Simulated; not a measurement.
**YOF: where the heat goes in a short trajectory**

All numbers below come from an electronic-structure code, DFT PBE, scalar-relativistic, plane waves, PAW. The runs took a 420 eV cutoff, a shifted (0.5, 0.5, 0.5 steps) 2×2×2 mesh and Fermi–Dirac smearing (0.069 eV). The mesh is coarse. No spin polarisation.

18 atoms start on the lattice sites below (V = 244.8 Å³, 1.02 times the source cell's; static pressure 0.18 GPa, largest force component 0.23 eV/Å) with velocities drawn for 800 K; constant energy, fixed cell, 51 steps of 1 fs.

```
CELL_PARAMETERS angstrom
-3.85765 -3.85765 0.00000
0.00000 0.00000 5.48273
-3.85765 7.71530 0.00000
ATOMIC_POSITIONS crystal
Y 0.33333 0.71148 0.16667
Y 0.00000 0.71148 0.50000
Y 0.66667 0.71148 0.83333
Y 0.50000 0.28852 0.50000
Y 0.16667 0.28852 0.83333
Y 0.83333 0.28852 0.16667
O 0.66667 0.50000 0.33333
O 0.33333 0.50000 0.66667
O 0.00000 0.50000 0.00000
O 0.16667 0.50000 0.33333
O 0.83333 0.50000 0.66667
O 0.50000 0.50000 0.00000
F 0.16667 0.00000 0.33333
F 0.83333 0.00000 0.66667
F 0.50000 0.00000 0.00000
F 0.66667 0.00000 0.33333
F 0.33333 0.00000 0.66667
F 0.00000 0.00000 0.00000
```

| t (fs) | T (K) | kinetic energy (meV/atom) | potential energy over the first frame (meV/atom) | P with the kinetic part (GPa) |
| --- | --- | --- | --- | --- |
| 0.0 | 800 | 97.7 | 0.0 | 0.99 |
| 3.0 | 785 | 95.8 | 1.9 | 1.20 |
| 6.0 | 736 | 89.9 | 7.8 | 1.51 |
| 9.0 | 664 | 81.1 | 16.6 | 1.91 |
| 12.0 | 582 | 71.0 | 26.7 | 2.35 |
| 15.0 | 504 | 61.5 | 36.2 | 2.81 |
| 18.0 | 440 | 53.7 | 44.0 | 3.25 |
| 21.0 | 393 | 48.0 | 49.7 | 3.66 |
| 24.0 | 359 | 43.8 | 53.9 | 4.01 |
| 27.0 | 332 | 40.5 | 57.2 | 4.33 |
| 30.0 | 308 | 37.6 | 60.1 | 4.59 |
| 33.0 | 288 | 35.1 | 62.6 | 4.81 |
| 36.0 | 277 | 33.9 | 63.8 | 4.96 |
| 39.0 | 284 | 34.7 | 63.0 | 5.07 |
| 42.0 | 312 | 38.1 | 59.6 | 5.11 |
| 45.0 | 356 | 43.4 | 54.3 | 5.12 |
| 48.0 | 404 | 49.4 | 48.3 | 5.12 |
| 51.0 | 443 | 54.1 | 43.6 | 5.14 |

T counts 3N − 3 degrees of freedom. Means over every step of the second half, not only the rows shown: T = 330 K, kinetic energy 40.2 meV/atom, potential energy 57.5 meV/atom, P = 4.91 GPa.

Q: Does the potential energy follow equipartition for harmonic vibrations?

A: In a harmonic crystal each vibration holds as much potential as kinetic energy on average, here 40.2 meV/atom. The run has 57.5, a ratio of 1.43. All modes start in phase at zero potential energy, and slow ones that pass their first turning point in this window can alone give an excess; anharmonic motion or disorder setting in would add to it. At constant energy a start from the lattice sites hands about half of the kinetic energy to the potential, so T should settle near 400 K. So short a run gives a rough mean.

Q: Split the rise of pressure into the kinetic part and the rest. Can a thermal Grüneisen parameter be estimated?

A: The program counts the kinetic part as N k_B T/V = 0.33 GPa. The pressure lies 4.73 GPa over the static one in all, so the forces add 4.39 GPa. For a harmonic mode with ω ∝ V^(−γ) and an amplitude that scales with the cell, the forces add (2γ − 2/3)U/V, which needs no equipartition; when U equals the kinetic energy K, this and the kinetic part 2K/(3V) sum to the Mie–Grüneisen γE_th/V. With U = N × 57.5 meV, γ = 1/3 + V ΔP_forces/(2U) = 3.58, for harmonic vibrations a mean over the modes weighted by their potential energy, for uniform scaling of the cell (in a layered or otherwise anisotropic crystal this differs from γ under hydrostatic pressure). Most solids fall between 1 and 3, and tetrahedral, framework and layered ones often lower; anharmonic motion and pressure swings in a cell of 18 atoms make this value uncertain by tenths or more. The mean pressure differs by 0.4 GPa between the two halves of this window, worth 0.3 in γ, so slow motion isn't averaged out and the value is a rough guess.

Cost: 1 run of about 6.2 core-minutes (earlier runs that led there not counted), on Arm Neoverse V1 (shared hosts).